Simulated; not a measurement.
## AlGaN2: the effect of functional

The system is AlGaN2.

```
Ga Al N
1.0
     3.08108    0.00000    0.00000
    -1.54054    2.66829    0.00000
     0.00000    0.00000    4.99285
Ga Al N
1 1 2
Cartesian
  1.5405 0.8894 2.4823
  0.0000 0.0000 4.9892
  0.0000 0.0000 3.1363
  1.5405 0.8894 0.5582
```

The cell comes from a database or a generator and needn't be the stable form of this composition.

The cell isn't the ideal one: volume scaled by 0.94.

Alike in all runs:

- Program: an electronic-structure code
- Task: single point
- Potentials or basis: built-in PAW
- k mesh: 10 × 10 × 5
- Occupations: fermi-dirac, width 0.05 eV
- Spin: no spin polarisation

| functional | cutoff | gap on the mesh (eV) | pressure (GPa) | largest force (eV/Å) |
| --- | --- | --- | --- | --- |
| r2SCAN | 500 eV (not typed: the program's choice for these potentials) | ? | ? | ? |
| LDA | 420 eV (not typed: the program's choice for these potentials) | 3.35 | 8.2 | 0.17 |
| PBEsol | 420 eV (not typed: the program's choice for these potentials) | 3.27 | 13.9 | 0.12 |

Problem. What does the run with functional r2SCAN give?

Solution. gap on the mesh 3.85 eV; pressure 13.8 GPa; largest force 0.06 eV/Å.

Caveats: odd divisions of the mesh miss points on the zone boundary, where band edges often lie, so the gap on the mesh can be too wide; the PAW data sets come from PBE, with cores solved anew for the run's functional, which leaves a small shift of forces and pressure.

Runs at the PBE level aren't shown here.

Wall-clock times with 4 atoms in the input: LDA single point, 2.4 s; PBEsol single point, 3.4 s; r2SCAN single point, 5.5 s. They ran on one thread of Intel Xeon at 2.3 GHz. Launch command: `dft run input.yaml --threads 1 --pin off --max-ram 3584MiB --backend cpu --events-out ev --progress --plain --runs-dir out`. The times give a sense of scale, and aren't a controlled comparison. The hosts were shared, and the program was a development build.
